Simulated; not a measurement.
**Coordination and O-17 quadrupole coupling in Ti3Zn2O8**

Cell: a computed structure from the Materials Project (it need not be an observed phase), taken as it stands.

Space group R-3m:H (No. 166); a = 6.0133, c = 14.3853 Å, γ = 120.00°.

```csv
site,Wyckoff,site symmetry,x,y,z
Ti,9d,.2/m,0.3333,0.1667,0.1667
Zn,6c,3m,0.0000,0.0000,0.6156
O6,18h,.m,0.8217,0.1783,0.4308
O9,6c,3m,0.0000,0.0000,0.2432
```

One atom of each set is listed; the run and its k-mesh use a cell of 13 atoms with edges of 5.92, 5.92, 5.92 Å.

The numbers come from a DFT calculation (PBE, plane waves and PAW, scalar-relativistic, 420 eV cutoff, Γ-centred 5×5×5 k-points, Fermi–Dirac smearing 0.02 eV).

Q(O-17) = -25.58 mb.

**Question.** Order the O environments from the weakest to the strongest quadrupole coupling.
A. O9: 1 Zn at 2.03 Å, 3 Ti at 2.06 Å
B. O6: 2 Ti at 1.95 Å, 1 Zn at 1.97 Å; also 1 Zn at 3.24 Å

**Answer.** A (1.82 MHz, η = 0.00), B (2.96 MHz, η = 0.80).

An axis of threefold or higher order runs through O9, so V_zz lies along it and η is zero. Like point charges on the first shell alone (each adding as 1/d³) would give the same order.

The run behind this (13 atoms in its input) took 22 s of wall time on one thread of Arm Neoverse V1. The command was `dft run input.yaml --threads 1 --pin off --max-ram 2560MiB --backend cpu --events-out ev --progress --plain --runs-dir out`. The host was shared, so the time is rough. The program was a development build.
